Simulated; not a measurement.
## TiCo3: equation of state with PBE

Crystal: TiCo3.

```
CELL_PARAMETERS angstrom
3.57100 0.00000 0.00000
0.00000 3.57100 0.00000
0.00000 0.00000 3.57100
ATOMIC_POSITIONS crystal
Co 0.50000 0.50000 0.00000
Co 0.50000 0.00000 0.50000
Co 0.00000 0.50000 0.50000
Ti 0.00000 0.00000 0.00000
```

| Property | Result |
| --- | --- |
| Program | unnamed code |
| Task | equation of state |
| Functional | PBE |
| Potentials or basis | built-in PAW |
| Cutoff | 420 eV |
| Density cutoff | 1680 eV |
| k mesh | 8 × 8 × 8 |
| Occupations | fermi-dirac, width 0.05 eV |
| Spin | collinear spin, ferromagnetic start |
| Starting moments | [2.0, 2.0, 2.0, 1.0] μB |

```
Equilibrium volume : 11.72 Å³/atom (rough: see the caveat)
Bulk modulus       : 173 GPa (rough)
```

Energy against volume, from the lowest point:
```tsv
volume (Å³/atom)	energy (meV/atom)
10.701	44.35
10.929	24.97
11.157	16.17
11.384	5.12
11.612	0.00
11.840	0.42
12.067	5.91
```

All runs of the series together: 51 s on 2 threads of Arm Neoverse V2, with other jobs on the host.

Caveat: the fit is doubtful: noisy points or a state that changes with volume.
